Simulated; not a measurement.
Runs of the program on CaMn2P2. The structure is trigonal, space group P-3m1 (No. 164). The conventional cell has a = 3.795 Å, b = 3.795 Å, c = 6.782 Å, α = 90.00°, β = 90.00°, γ = 120.00°. Around Mn (site symmetry 3m) lie 4 P at 2.27 to 2.30 Å. Around Ca (site symmetry -3m) lie 6 P at 2.91 Å. P (site symmetry 3m) is surrounded by 4 Mn at 2.27 to 2.30 Å. The cell is a database's computed one.

```tsv
spin	gap on the mesh (eV)	pressure (GPa)	moment (μB)	largest force (eV/Å)
off	none	(a)	-	1.19
collinear, random start	none	-1.0	0.00	0.30
collinear, ferrimagnetic start	none	-1.0	0.00	0.30
collinear, antiferromagnetic start	none	-1.0	0.00	0.30
collinear, ferromagnetic start	none	-5.1	(b)	0.32
```

Alike in all rows: task single point; level PBEsol; potentials or basis built-in PAW; cell as given; k mesh 6 × 6 × 3; cutoff (eV) 420; smearing fermi-dirac 0.05 eV.

Question: Fill in the values left out.

Answer: (a) -9.6; (b) 3.74.

Caveats: the PAW data sets come from PBE, with cores solved anew for the run's functional, which leaves a small shift of forces and pressure; forces of over 1 eV/Å show positions far from the minimum, so gaps and moduli don't describe the material at rest (some runs).

A gap of «none» marks a metal or a gap under the smearing width.

Runs at the PBE level aren't shown here.

Time and hardware: 5 timed runs behind this (PBEsol single point; inputs of 5 atoms) took 1.5 to 9.8 s of wall time each (median 7.7 s), on 2 threads of Arm Neoverse V2. Launch command: `dft run input.yaml --threads 2 --pin off --max-ram 5632MiB --backend cpu --events-out ev --progress --plain --runs-dir out`. The hosts were shared, so the times are rough. The program was a development build.
